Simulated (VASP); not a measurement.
Set up this calculation in VASP 6.6.1, as the native input.

* Task: relaxation of cell and atoms
* Functional: PBEsol
* Potentials or basis: VASP PAW PBE potentials, release 64 (Hg, S)
* Cutoff: 600 eV
* k mesh: 14 × 14 × 14
* Occupations: gaussian, width 0.1 eV
* Spin: no spin polarisation
* Dipole correction: no
* Further INCAR settings: ALGO = Normal; EDIFF = 1e-06; IBRION = 2; EDIFFG = -0.005; NSW = 70; ISIF = 3

The structure of HgS lies in POSCAR:

```
HgS
1.0
    0.0000000000      2.7446653770      2.7446653770
    2.7446653770      0.0000000000      2.7446653770
    2.7446653770      2.7446653770      0.0000000000
Hg S
1 1
Direct
    0.0000000000      0.0000000000      0.0000000000
    0.5000000000      0.5000000000      0.5000000000
```

Measurements of this composition are mostly on another form, of space group No. 152.

The input as run:

INCAR

```
SYSTEM = HgS
  PREC = Accurate
  ENCUT = 600
  EDIFF = 1E-6
  ISMEAR = 0
  SIGMA = 0.1
  LREAL = .FALSE.
  LASPH = .TRUE.
  NELM = 100
  ALGO = Normal
  ISIF = 3
  LWAVE = .FALSE.
  LCHARG = .FALSE.
  GGA = PS
  IBRION = 2
  NSW = 70
  EDIFFG = -0.005
```

KPOINTS

```
Automatic mesh
0
G
  14 14 14
  0 0 0
```

Potentials or basis: VASP PAW PBE potentials, release 64 (Hg, S).

Launch:

```sh
$ cat potpaw_PBE.64/Hg/POTCAR potpaw_PBE.64/S/POTCAR > POTCAR
$ mpirun -np 1 vasp_std > vasp.out
```

It gave:

| Property | Result |
| --- | --- |
| Relaxed volume | 20.41 Å³/atom |
| Relaxed cell | a = 3.865 Å, b = 3.865 Å, c = 3.865 Å, α = 60.00°, β = 60.00°, γ = 60.00° |
| Space group after relaxing (to 0.05 Å) | Fm-3m (No. 225) |
| Energy gained by relaxing | 0.9 meV/atom |
| Ionic steps | 3 |
| Pressure after relaxing | 0.0 GPa |
| Band gap on the k mesh | none (metal or under the smearing width) |

Caveat: the PAW data sets were made with another functional, which shifts forces and pressure a little.

Run time: 66 s on 1 thread of AMD EPYC 9R45 (Zen 5), on a shared host, peak memory 0.2 GiB.
